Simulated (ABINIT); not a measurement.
The system is CaF2 (Fluorite).

```
CELL_PARAMETERS angstrom
0.00000 2.73100 2.73100
2.73100 0.00000 2.73100
2.73100 2.73100 0.00000
ATOMIC_POSITIONS crystal
Ca 0.00000 0.00000 0.00000
F 0.75000 0.75000 0.75000
F 0.25000 0.25000 0.25000
```

Base run:

| Item | Value |
| --- | --- |
| Program | ABINIT 10.8.3 (patched build) |
| Functional | PBEsol |
| Potentials or basis | JTH PAW PBE v2.0 |
| Cutoff | 626 eV |
| k mesh | 5 × 5 × 5 |
| Occupations | fermi-dirac, width 0.05 eV |
| Spin | no spin polarisation |

Its results: band gap on the k mesh 7.16 eV, indirect (least direct gap 7.36 eV); pressure -2.1 GPa.

Problem. After a change of settings the same cell gave: band gap on the k mesh 7.10 eV, indirect (least direct gap 7.36 eV); pressure -2.1 GPa. Which change was it?
A. functional from PBEsol to r2SCAN; cutoff from 626 eV to 762 eV; fine-grid cutoff from 1224.51 eV to 1360.57 eV
B. k mesh from 5 × 5 × 5 to 10 × 10 × 10
C. k mesh from 5 × 5 × 5 to 3 × 3 × 3

Solution. B.

Caveats: the PAW data sets were made with another functional, which shifts forces and pressure a little; an odd mesh through Γ misses points on the zone boundary, where band edges often lie (some runs).

Runs at the PBE level aren't shown here.

Wall times with 3 atoms in the input: PBEsol single point (4 runs), 17 to 65 s each; r2SCAN single point, 67 s; PBEsol band structure, 1.7 min. They ran on one thread of Arm Neoverse N1. Launch command: `abinit run.abi > log 2>&1`. Each time covers all that its run computed. The hosts were shared with other jobs, which can slow a run.
